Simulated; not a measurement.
Crystal: NiI2.

```
CELL_PARAMETERS angstrom
1.94600 1.12352 6.54467
-1.94600 1.12352 6.54467
0.00000 -2.24705 6.54467
ATOMIC_POSITIONS crystal
I 0.75000 0.75000 0.75000
I 0.25000 0.25000 0.25000
Ni 0.00000 0.00000 0.00000
```

Base run:

```yaml
Program: an electronic-structure code
Functional: PBEsol
Potentials_or_basis: built-in PAW
Cutoff: "420 eV (not typed: the program's choice for these potentials)"
k_mesh: 8 × 8 × 8
Occupations: fermi-dirac, width 0.05 eV
Spin: no spin polarisation
```

Its results: band gap on the k mesh none (metal or under the smearing width); pressure -5.5 GPa; largest force 1.061 eV/Å.

The run is repeated on the same cell with these changes: spin from no spin polarisation to collinear spin, random start. What comes out?

Band gap on the k mesh none (metal or under the smearing width); pressure -3.5 GPa; net moment 1.91 μB per cell; site moments I +0.22; Ni +1.24 μB; largest force 1.026 eV/Å.

Caveats: semilocal functionals often make such compounds metallic where correlation or magnetic order opens a gap, which also shifts bond lengths; the PAW data sets come from PBE, with cores solved anew for the run's functional, which leaves a small shift of forces and pressure; forces of over 1 eV/Å show positions far from the minimum, so gaps and moduli don't describe the material at rest.

Cost: of two timed runs behind this (PBEsol single point; inputs of 3 atoms), the shorter took 7.7 s of wall time and the longer 19 s, on 2 threads of Arm Neoverse V1. Launch command: `dft run input.yaml --threads 2 --pin off --max-ram 5632MiB --backend cpu --events-out ev --progress --plain --runs-dir out`. The hosts were shared, and the program was a development build.
